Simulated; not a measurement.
**How ScB$_{2}$ stores the work of compression**

Level of theory: DFT r2SCAN, scalar-relativistic, plane waves, PAW. Run with 500 eV cutoff, 18×18×12 k-mesh, Gaussian smearing of 0.10 eV, no spin polarisation.

The relaxed crystal:

```
Sc B
1.0
     3.14278    0.00000    0.00000
    -1.57139    2.72173    0.00000
     0.00000    0.00000    3.52455
Sc B
1 2
Direct
  0.00000 0.00000 0.00000
  0.33333 0.66667 0.50000
  0.66667 0.33333 0.50000
```

Cell and atoms were relaxed at each target pressure within the start's symmetry (P6/mmm), at zero temperature; other phases can be more stable under pressure. H = E + PV with P the target; E is the free energy at the smearing used, whose derivative the pressure is, per atom and counted from zero pressure.

```csv
P (GPa),V (Å³/atom),E − E0 (meV),H − H0 (meV)
0,10.049,0.0,0.0
2,9.950,0.6,124.8
5,9.806,3.8,309.8
10,9.588,14.0,612.4
20,9.210,49.1,1198.8
40,8.620,158.0,2310.0
```

Q: Thermodynamics gives dH/dP = V along a relaxed path. Integrate V over P by the trapezoid rule and compare with the computed enthalpies.

A: With 1 eV/Å³ = 160.22 GPa, each step adds the mean volume times ΔP / 160.22:
```
P (GPa)  ∫V dP (meV) H − H0 (meV) difference (meV)
      2        124.8         124.8               0.0
      5        309.8         309.8               0.0
     10        612.4         612.4               0.0
     20       1199.0        1198.8               0.2
     40       2311.9        2310.0               1.9
```

V(P) curves upward, so the trapezoid rule runs high; integrating a smooth curve through the same points (P as a polynomial of degree 4 in ln V) puts that excess at about 2.2 meV at 40 GPa, against the 1.9 meV found.

Q: At 40 GPa, how much of the enthalpy change is stored energy and how much is the PV term?

A: E rises by 158 meV/atom and PV is 40 × 8.620 / 160.22 = 2152 meV/atom, so PV makes 93 % of ΔH. So between rival structures at high pressure a small difference in volume can outweigh the difference in energy: 1 % of this volume is worth 21.5 meV/atom at this pressure.

Q: What bulk modulus do the lowest pressures give, and how is the compression shared among the axes?

A: From the pressures that the runs reached, -2.00 GPa (10.156 Å³) and 2.00 GPa (9.950 Å³), B = −ΔP/Δln V = 4.00 / 0.0206 = 195 GPa, a mean over that range. The linear compressibilities −Δln(length)/ΔP are 1.56 along a, 1.56 along b, 2.01 along c (in TPa⁻¹). With fixed angles they add up to 1/B: 5.13 against 5.13. Softest: c, at 39 % of the volume change per axis.

Time and hardware: 7 of the runs behind this (inputs of 3 atoms) took 41 to 54 s of wall time each (median 42 s), on one thread of Arm Neoverse V1 or Arm Neoverse V2. Among them: r2SCAN cell relaxation, 47 s. Launch command: `dft run input.yaml --threads 1 --pin off --max-ram 2560MiB --backend cpu --events-out ev --progress --plain --runs-dir out`. The hosts were shared with other jobs. The program was a development build.
